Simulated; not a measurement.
# TaP: the effect of target pressure

Crystal: TaP.

```
Ta P
1.0
    -1.66250    1.66250    5.70070
     1.66250   -1.66250    5.70070
     1.66250    1.66250   -5.70070
Ta P
2 2
Direct
  0.74958 0.74958 0.00000
  0.49958 0.99958 0.50000
  0.16642 0.16642 0.00000
  0.91642 0.41642 0.50000
```

The cell is a database's computed one.

Alike in all runs:

```yaml
Program: an electronic-structure code
Task: relaxation of cell and atoms
Functional: PBEsol
Potentials_or_basis: all-electron LAPW, scalar-relativistic
Basis_error_allowed: 0.002 eV/atom
k_mesh: 11 × 11 × 11
Occupations: fermi-dirac, width 0.05 eV
Spin: no spin polarisation
```


```tsv
target pressure	relaxed volume (Å³/atom)
0 GPa	?
5 GPa	15.09
10 GPa	14.79
```

Q: What does the run with target pressure 0 GPa give?

A: Relaxed volume 15.43 Å³/atom.

Time and hardware: 3 timed runs behind this (PBEsol cell relaxation; inputs of 4 atoms) needed 14 to 17 min of wall time each, on 2 threads of AMD EPYC 7571. The hosts were shared with other jobs. The program was a development build.
